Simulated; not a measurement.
# GdNi (Cmcm): notebook

One crystal, GdNi, is run at these levels: PBEsol; tasks: single point.

All numbers are computed with an electronic-structure code; they aren't measurements. Logs are shortened: lines on timing, memory, paths and dates and some standing lists are left out, and cuts for length are marked.

**1. The crystal as given**

It takes space group Cmcm (No. 63, orthorhombic). The conventional cell has a = 3.778 Å, b = 10.365 Å, c = 4.221 Å, α = 90.00°, β = 90.00°, γ = 90.00°. Gd (site symmetry m2m) has 7 Ni at 2.90 to 2.99 Å as nearest neighbours. Ni (site symmetry m2m) is surrounded by 2 Ni at 2.58 Å and 6 Gd at 2.90 to 2.92 Å.

**2. Single point, PBEsol, collinear spin, random start**

input.yaml reads:

```yaml
crystal:
  lattice:
    - [1.889, -5.1825, 0.0]
    - [1.889, 5.1825, 0.0]
    - [0.0, 0.0, 4.221]
  atoms:
    - { symbol: Gd, position: [0.14, 0.86, 0.75], spin: -7.25 }
    - { symbol: Gd, position: [0.86, 0.14, 0.25], spin: 3.97 }
    - { symbol: Ni, position: [0.428, 0.572, 0.75], spin: -0.44 }
    - { symbol: Ni, position: [0.572, 0.428, 0.25], spin: 0.18 }
hamiltonian:
  xc: pbesol
  pseudopotentials: { kind: paw }
magnetization:
  spin_polarized: true
kpoints:
  mp_grid: { grid: [8, 8, 6] }
scf:
  occupations: { method: fermi_dirac, width: 0.05 }
output:
  forces: true
  stress: true
  eigenvalues: true
```

Potentials or basis: built-in PAW.

The run is started by

```bash
$ dft run input.yaml --threads 2 --pin off --max-ram 5632MiB --backend cpu --events-out ev --progress --plain --runs-dir out
```

Output:

```text
Warning: where an SCF of this run starts from atoms to list the orders of its open shells, Gd (site 1, from 0) starts with 6.64 μB on its 4f shell, in the place of the 3.97 μB that the deck gives it: an open f shell starts with all that it can hold by Hund's first rule. To start from spheres of the given moment, type scf.initial_density.shell_occupations: []
Warning: RAYON_NUM_THREADS=2 ignored (pool sized by the plan → 2); use --threads N
Engine: dft, x86_64-unknown-linux-gnu
Pseudopotentials: kind: paw
Pseudopotential: Gd, paw, valence charge 18, recommended cutoff 420 eV (normal), Gd.paw
Pseudopotential: Ni, paw, valence charge 18, recommended cutoff 420 eV (normal), Ni.paw
Functional definition: PBEsol
  exchange = pbesol_x
  correlation = pbesol_c
Crystal: 4 atoms, lattice volume = 82.645 Å³
Basis set: ecut = 420 eV, 1637 PW (Γ), exchange–correlation on 80×80×60 points (8 copies of the dense FFT grid, shifted against one another)
Bands: 51, of which v1, the nominal top of the filled ones, is band 36 counted from 1 (35 counted from 0)
Symmetry: 4 space group operations
Space group: Amm2 (ITA 38), of the structure as read, at distance tolerance 4.4e-5 Å
Magnetic group: BNS 38.187 (UNI 285), of the structure as read, at distance tolerance 4.4e-5 Å
k-points: 84 of 384 (time reversal used)
Non-local potential: Gd, projectors of the file, l = 0: 3, l = 1: 2, l = 2: 2, l = 3: 3
Non-local potential: Ni, projectors of the file, l = 0: 3, l = 1: 2, l = 2: 3, l = 3: 1
PAW form: soft (Blöchl's): semilocal exchange-correlation on the pseudo side does not see the compensation charge
PAW frozen core: Gd, regenerated for the run's functional, and the local potential with it (the file was generated under x = pbe(κ = 0.804, μ = 0.2195149727645171), c = pbe(β = 0.06672455060314922))
PAW frozen core: Ni, regenerated for the run's functional, and the local potential with it (the file was generated under x = pbe(κ = 0.804, μ = 0.2195149727645171), c = pbe(β = 0.06672455060314922))
PAW one-centre angular grid: Gd, 590 points (default); XC on 64 Gauss nodes
PAW one-centre angular grid: Ni, 590 points (default); XC on 64 Gauss nodes
Initial density: superposition of atomic densities (chi_scale 0.1, normalization cell)
Starting moments: Σ|m| = 11.84 μB on 4 of 4 sites
Initial wavefunctions: pseudopotential atomic-orbital guess
Functional: x = pbesol(κ = 0.804, μ = 0.12345679012345678), c = pbesol(β = 0.046)
SCF iter   1: F=—  HF=-30064.089957 eV  |F-HF|=—  |Δ(HF+E_count)|=         —  Δρ=3.58e-2 (↑3.58e-2 ↓3.40e-2)  dr2=2.47e0  dr2_m=6.37e-1  M=-0.170 μB ∫|m|=14.039 μB  β_m=0.30  ethr=3.10e-3  ⟨swp⟩=6.1  Hψ=28470  notcnv=0  defer=104
Mixer restart at iter 1: flushing history
preconditioner: auto → Kerker (q_TF=auto, 2.666 Å⁻¹)  [metal: Δε(μ)=0.002 eV  Ē_g=8.459 eV  σ=0.050 eV  W_gap=0.01  n_scr=26 (ndim 8)  ℏωp=29.5 eV  f_vac=0.000  D(μ)=4.04/eV (n_scr^D=38)]
spin=Collinear: Kerker preconditioning applied to the charge; magnetization (m = ρ↑ − ρ↓) channel mixes plain (no charge-response kernel on spin).
SCF iter   2: F=—  HF=-30065.253549 eV  |F-HF|=—  |Δ(HF+E_count)|=    1.16e0  Δρ=3.40e-2 (↑3.40e-2 ↓2.80e-2)  dr2=2.87e0  dr2_m=4.16e-1  M=-0.136 μB ∫|m|=14.066 μB  β_m=0.65  ethr=3.10e-3  ⟨swp⟩=2.6  Hψ=12256  notcnv=0  defer=312
SCF iter   3: F=—  HF=-30067.259945 eV  |F-HF|=—  |Δ(HF+E_count)|=    2.01e0  Δρ=1.90e-2 (↑1.90e-2 ↓1.78e-2)  dr2=1.61e0  dr2_m=1.30e-1  M=-0.079 μB ∫|m|=14.146 μB  β_m=0.81  ethr=3.10e-3  ⟨swp⟩=3.0  Hψ=15911  notcnv=0  defer=312
SCF iter   4: F=—  HF=-30067.496722 eV  |F-HF|=—  |Δ(HF+E_count)|=   2.37e-1  Δρ=1.70e-2 (↑1.48e-2 ↓1.70e-2)  dr2=8.59e-1  dr2_m=3.99e-3  M=-0.004 μB ∫|m|=14.282 μB  β_m=0.70  ethr=2.23e-3  ⟨swp⟩=3.1  Hψ=16981  notcnv=0  defer=296
SCF iter   5: F=—  HF=-30067.286538 eV  |F-HF|=—  |Δ(HF+E_count)|=   2.10e-1  Δρ=1.13e-2 (↑1.13e-2 ↓1.01e-2)  dr2=2.06e-1  dr2_m=8.98e-4  M=-0.003 μB ∫|m|=14.289 μB  β_m=0.72  ethr=1.19e-3  ⟨swp⟩=3.5  Hψ=18644  notcnv=0  defer=308
SCF iter   6: F=—  HF=-30067.385962 eV  |F-HF|=—  |Δ(HF+E_count)|=   9.94e-2  Δρ=9.43e-3 (↑9.43e-3 ↓8.92e-3)  dr2=1.80e-1  dr2_m=3.70e-4  M=-0.004 μB ∫|m|=14.285 μB  β_m=0.86  ethr=2.86e-4  ⟨swp⟩=3.2  Hψ=17179  notcnv=0  defer=269
SCF iter   7: F=—  HF=-30067.405695 eV  |F-HF|=—  |Δ(HF+E_count)|=   1.97e-2  Δρ=7.10e-4 (↑6.75e-4 ↓7.10e-4)  dr2=7.78e-4  dr2_m=1.49e-4  M=-0.003 μB ∫|m|=14.274 μB  β_m=0.93  ethr=2.51e-4  ⟨swp⟩=2.4  Hψ=12867  notcnv=0  defer=269
SCF iter   8: F=—  HF=-30067.406963 eV  |F-HF|=—  |Δ(HF+E_count)|=   1.27e-3  Δρ=1.02e-3 (↑9.79e-4 ↓1.02e-3)  dr2=2.32e-3  dr2_m=8.32e-6  M=-0.002 μB ∫|m|=14.269 μB  β_m=0.93  ethr=1.08e-6  ⟨swp⟩=2.1  Hψ=17561  notcnv=0  defer=265
SCF iter   9: F=—  HF=-30067.406776 eV  |F-HF|=—  |Δ(HF+E_count)|=   1.87e-4  Δρ=6.77e-4 (↑6.75e-4 ↓6.77e-4)  dr2=1.11e-3  dr2_m=3.33e-6  M=-0.001 μB ∫|m|=14.268 μB  β_m=0.82  ethr=1.08e-6  ⟨swp⟩=2.0  Hψ=16004  notcnv=0  defer=265
SCF iter  10: F=—  HF=-30067.406676 eV  |F-HF|=—  |Δ(HF+E_count)|=   9.98e-5  Δρ=1.68e-4 (↑1.20e-4 ↓1.68e-4)  dr2=6.61e-5  dr2_m=1.35e-6  M=-0.000 μB ∫|m|=14.267 μB  β_m=0.67  ethr=1.08e-6  ⟨swp⟩=2.0  Hψ=10429  notcnv=0  defer=265
SCF iter  11: F=—  HF=-30067.406659 eV  |F-HF|=—  |Δ(HF+E_count)|=   1.72e-5  Δρ=4.80e-5 (↑3.70e-5 ↓4.80e-5)  dr2=6.92e-6  dr2_m=4.43e-7  M=-0.000 μB ∫|m|=14.267 μB  β_m=0.84  ethr=9.18e-8  ⟨swp⟩=2.7  Hψ=13629  notcnv=0  defer=265
SCF iter  12: F=—  HF=-30067.406661 eV  |F-HF|=—  |Δ(HF+E_count)|=   1.64e-6  Δρ=2.66e-5 (↑2.66e-5 ↓2.11e-5)  dr2=1.27e-6  dr2_m=1.61e-8  M=-0.000 μB ∫|m|=14.267 μB  β_m=0.92  ethr=9.62e-9  ⟨swp⟩=2.0  Hψ=13593  notcnv=0  defer=265
SCF iter  13: F=—  HF=-30067.406661 eV  |F-HF|=—  |Δ(HF+E_count)|=   3.95e-7  Δρ=1.84e-5 (↑1.52e-5 ↓1.84e-5)  dr2=6.26e-7  dr2_m=3.89e-9  M=-0.000 μB ∫|m|=14.268 μB  β_m=0.81  ethr=1.76e-9  ⟨swp⟩=2.0  Hψ=14311  notcnv=0  defer=265
SCF iter  14: F=—  HF=-30067.406661 eV  |F-HF|=—  |Δ(HF+E_count)|=   1.07e-7  Δρ=7.85e-6 (↑7.85e-6 ↓7.06e-6)  dr2=1.55e-7  dr2_m=1.37e-9  M=-0.000 μB ∫|m|=14.268 μB  β_m=0.74  ethr=8.70e-10  ⟨swp⟩=2.1  Hψ=11339  notcnv=0  defer=265
SCF iter  15: F=—  HF=-30067.406661 eV  |F-HF|=—  |Δ(HF+E_count)|=   4.98e-9  Δρ=5.36e-6 (↑5.36e-6 ↓4.78e-6)  dr2=6.82e-8  dr2_m=1.25e-10  M=-0.000 μB ∫|m|=14.268 μB  β_m=0.70  ethr=2.15e-10  ⟨swp⟩=1.3  Hψ=8794  notcnv=0  defer=265
SCF iter  16: F=-30067.406661 eV  HF=-30067.406661 eV  |F-HF|=5.84e-8  |Δ(HF+E_count)|=   2.51e-9  Δρ=4.56e-6 (↑4.56e-6 ↓4.20e-6)  dr2=6.13e-8  dr2_m=6.35e-11  M=-0.000 μB ∫|m|=14.268 μB  ethr=9.47e-11  ⟨swp⟩=10.4  Hψ=32007  notcnv=0
SCF 1 converged in 16 iterations: F = -30067.406661 eV  dr2 = 6.13e-8
SCF converged after 16 iterations
Magnetization: -0.0000 μB (36.0000 up, 36.0000 down)
Absolute magnetization: 14.2676 μB (∫|ρ↑−ρ↓|, with the PAW one-centre terms)
Spin contamination: 7.0564 ħ² per cell (⟨S²⟩ above its minimum at these occupations)
Per-site moments (μB) at R_I (Å): [(-6.9566462201340125, 1.1953108285825964), (6.956643856603118, 1.1953108285825964), (0.004613653145482726, 1.0662902075010174), (-0.004609215278139195, 1.0662902075010174)]
Free energy (F): -30067.406661 eV
Harris-Foulkes:  -30067.406661 eV  (|F-HF|=5.84e-8)
Internal energy: -30067.380287 eV  (E = F + TS)
E sigma→0 (E₀):  -30067.393474 eV
Entropy (-TS):   -0.026374 eV (-6.594 meV/atom)
Fermi energy:    14.411848 eV
--- Per-component energies (eV) ---
  E_band       = -664.990854
  E_kinetic    = 1375.343239
  E_local      = -12526.293923  (includes V_loc(G=0)·N_el)
  E_nonlocal   = 1863.974328
  E_hartree    = 5307.736755
  E_xc         = -630.744059
  E_vxc        = -721.504975  (∫ρ·V_xc dr)
  E_paw        = -15890.859854  (= ΣΔE_a)
  E_vpaw       = -1272.007029  (= ΣTr[D̂ρ^β])
  E_aug_tail   = 0.000963  (compensation charges beyond the density's cutoff)
  E_ewald      = -9568.254655
  E_core_change = 1.716919  (= ΣΔE_core)
  E_smearing   = -0.026374  (= −TS)
  E_closure    = -0.000000  (closes the sum)
  Σ components = -30067.406661   (vs F -30067.406661, Δ=0.00e0)
--- Forces (eV/Å), atoms counted from 1 ---
  atom   1  Gd     0.00000000     0.25111483     0.00000000
  atom   2  Gd     0.00000000    -0.25111680     0.00000000
  atom   3  Ni     0.00000000    -0.09963115     0.00000000
  atom   4  Ni     0.00000000     0.09962908     0.00000000
  max |Σ_I F_I| component: 4.05e-6 eV/Å
--- Stress (GPa, compression-positive) ---
       -4.287730       0.000000       0.000000
        0.000000      -4.739272       0.000000
        0.000000       0.000000      -4.722555
  P = ⅓ Tr σ = -4.5832 GPa (-45.832 kbar)
--- Band table (eV; the first three rows and the last of 168) ---
  k-point 0 ↑: bands = ["-88.1838", "-88.1718", "-48.7619", "-48.7489", "-48.7184", "-48.7149", "-48.7124", "-48.7076", "-30.3026", "-27.2471", "-7.8255", "-7.7250", "-7.6241", "-5.5424", "-5.4759", "-5.3618", "8.2623", "10.1083", "10.1438", "10.1564", "10.1586", "10.1619", "10.1790", "10.1927", "11.2775", "11.6600", "11.8692", "11.9553", "12.2203", "12.6524", "13.0247", "13.1048", "13.1196", "13.2109", "13.2854", "15.0134", "15.1912", "15.2161", "15.2403", "15.3238", "15.3693", "15.4115", "15.6421", "15.7338", "15.8722", "16.6378", "16.8047", "17.3704", "17.9589", "18.3672", "19.3525"]
  k-point 1 ↑: bands = ["-88.1835", "-88.1721", "-48.7618", "-48.7495", "-48.7191", "-48.7145", "-48.7113", "-48.7080", "-30.3019", "-27.2462", "-7.8169", "-7.7469", "-7.6231", "-5.5496", "-5.5137", "-5.3611", "8.5942", "10.1146", "10.1497", "10.1534", "10.1572", "10.1687", "10.1689", "10.1954", "11.3475", "11.5720", "11.9884", "12.2817", "12.2945", "12.5808", "12.8158", "13.0687", "13.1758", "13.2682", "13.3731", "14.8132", "15.1310", "15.2284", "15.2332", "15.3113", "15.3553", "15.4146", "15.4606", "15.6901", "15.8913", "16.2289", "16.4517", "17.0185", "17.8123", "19.1736", "19.3583"]
  k-point 2 ↑: bands = ["-88.1830", "-88.1726", "-48.7610", "-48.7514", "-48.7194", "-48.7132", "-48.7099", "-48.7093", "-30.3003", "-27.2445", "-7.7998", "-7.7900", "-7.6210", "-5.5898", "-5.5621", "-5.3596", "9.4871", "10.1317", "10.1448", "10.1518", "10.1631", "10.1704", "10.1747", "10.1992", "11.3603", "11.6087", "12.2152", "12.3138", "12.4409", "12.5402", "12.5904", "13.0115", "13.3042", "13.3056", "13.7740", "13.9531", "15.0911", "15.2620", "15.3015", "15.3109", "15.3345", "15.3533", "15.4113", "15.5782", "15.7087", "15.9091", "15.9566", "16.3825", "17.9776", "19.2365", "19.8253"]
  k-point 83 ↓: bands = ["-88.1827", "-88.1729", "-48.7604", "-48.7529", "-48.7192", "-48.7121", "-48.7104", "-48.7094", "-30.2992", "-27.2432", "-7.8412", "-7.8314", "-7.6196", "-5.5784", "-5.5399", "-5.3584", "10.1201", "10.1344", "10.1483", "10.1629", "10.1718", "10.1776", "10.1990", "11.1686", "11.2813", "11.9664", "12.0702", "12.3098", "12.3525", "12.4109", "12.4251", "12.8172", "12.8212", "13.0765", "13.1520", "14.0161", "14.1583", "15.1987", "15.2293", "15.3044", "15.3335", "15.3800", "15.3809", "15.4532", "16.4666", "16.6811", "16.7869", "17.0815", "18.0081", "18.1788", "18.7510"]
```

Run time: 32 s. Hardware: 2 threads of Intel Xeon 6975P-C (Granite Rapids), shared host; peak memory 0.82 GiB.

Results:

```yaml
Free_energy: -30067.4067 eV
Pressure: -4.6 GPa
Largest_force: 0.251 eV/Å
Band_gap_on_the_k_mesh: none (metal or under the smearing width)
Net_moment: 0.00 μB per cell
Absolute_moment: 14.27 μB per cell
Site_moments: Gd -6.96, +6.96; Ni +0.00, -0.00 μB
```

Forces on the atoms (eV/Å):
```
Gd   0.000  0.251  0.000
Gd   0.000 -0.251  0.000
Ni   0.000 -0.100  0.000
Ni   0.000  0.100  0.000
```

Stress tensor (GPa, compression positive):
```
-4.29  0.00  0.00
 0.00 -4.74  0.00
 0.00  0.00 -4.72
```

Caveat: spin-orbit coupling is left out, which moves the levels of the heavy elements; without U or exact exchange the f levels are misplaced, which can close gaps and shift moments and volumes; the PAW data sets come from PBE, with cores solved anew for the run's functional, which leaves a small shift of forces and pressure.

**3. Single point, PBEsol, collinear spin, ferromagnetic start**

input.yaml reads:

```yaml
crystal:
  lattice:
    - [1.889, -5.1825, 0.0]
    - [1.889, 5.1825, 0.0]
    - [0.0, 0.0, 4.221]
  atoms:
    - { symbol: Gd, position: [0.14, 0.86, 0.75], spin: 8.5 }
    - { symbol: Gd, position: [0.86, 0.14, 0.25], spin: 8.5 }
    - { symbol: Ni, position: [0.428, 0.572, 0.75], spin: 2.5 }
    - { symbol: Ni, position: [0.572, 0.428, 0.25], spin: 2.5 }
hamiltonian:
  xc: pbesol
  pseudopotentials: { kind: paw }
magnetization:
  spin_polarized: true
kpoints:
  mp_grid: { grid: [8, 8, 6] }
scf:
  occupations: { method: fermi_dirac, width: 0.05 }
output:
  forces: true
  stress: true
  eigenvalues: true
```

Potentials or basis: built-in PAW.

The run is started by

```bash
$ dft run input.yaml --threads 2 --pin off --max-ram 5632MiB --backend cpu --events-out ev --progress --plain --runs-dir out
```

It took 20 s on 2 threads of Intel Xeon 6975P-C (Granite Rapids), shared host; peak memory 0.9 GiB.

Results (log left out):

| Item | Value |
| --- | --- |
| Free energy | -30067.4152 eV |
| Pressure | -4.5 GPa |
| Largest force | 0.236 eV/Å |
| Band gap on the k mesh | none (metal or under the smearing width) |
| Net moment | 14.42 μB per cell |
| Absolute moment | 14.58 μB per cell |
| Site moments | Gd +6.99; Ni -0.03 μB |

Forces on the atoms (eV/Å):
```
Gd   0.000  0.236  0.000
Gd   0.000 -0.236  0.000
Ni   0.000 -0.121  0.000
Ni   0.000  0.121  0.000
```

Stress tensor (GPa, compression positive):
```
-4.15  0.00  0.00
 0.00 -4.58  0.00
 0.00  0.00 -4.83
```

Levels at points of the mesh, in eV from the Fermi level:
Spin up:
```csv
k point,band 41,band 42,band 43,band 44,band 45,band 46
"(0.00, 0.00, 0.00)",-1.23,-1.07,0.83,0.91,0.97,1.82
"(0.00, 0.00, -0.50)",-1.11,-1.11,0.31,0.31,0.94,0.94
"(0.00, -0.50, 0.00)",-1.10,-1.08,-0.50,-0.38,0.39,0.61
"(0.00, -0.50, -0.50)",-1.04,-1.04,0.13,0.13,0.55,0.55
"(-0.50, -0.50, 0.00)",-1.27,-1.18,0.30,0.81,0.96,1.98
"(-0.50, -0.50, -0.50)",-1.30,-1.30,-0.37,-0.37,1.85,1.85
```
Spin down:
| k point | band 26 | band 27 | band 28 | band 29 | band 30 | band 31 | band 32 | band 33 |
| --- | --- | --- | --- | --- | --- | --- | --- | --- |
| (0.00, 0.00, 0.00) | -1.28 | -1.22 | -1.22 | 0.54 | 0.63 | 0.68 | 0.77 | 0.84 |
| (0.00, 0.00, -0.50) | -1.34 | -1.11 | -1.11 | 0.40 | 0.40 | 0.74 | 0.74 | 0.84 |
| (0.00, -0.50, 0.00) | -1.19 | -1.16 | -1.15 | -0.27 | 0.05 | 0.15 | 0.51 | 0.76 |
| (0.00, -0.50, -0.50) | -1.33 | -1.03 | -1.03 | 0.34 | 0.34 | 0.60 | 0.60 | 0.82 |
| (-0.50, -0.50, 0.00) | -1.34 | -1.31 | -1.25 | 0.48 | 0.56 | 0.62 | 0.75 | 0.76 |
| (-0.50, -0.50, -0.50) | -1.56 | -1.34 | -1.34 | -0.32 | -0.32 | 0.77 | 0.77 | 0.78 |

Caveat: spin-orbit coupling is left out, which moves the levels of the heavy elements; without U or exact exchange the f levels are misplaced, which can close gaps and shift moments and volumes; the PAW data sets come from PBE, with cores solved anew for the run's functional, which leaves a small shift of forces and pressure. The state reached can hang on the start; a lower one may exist.
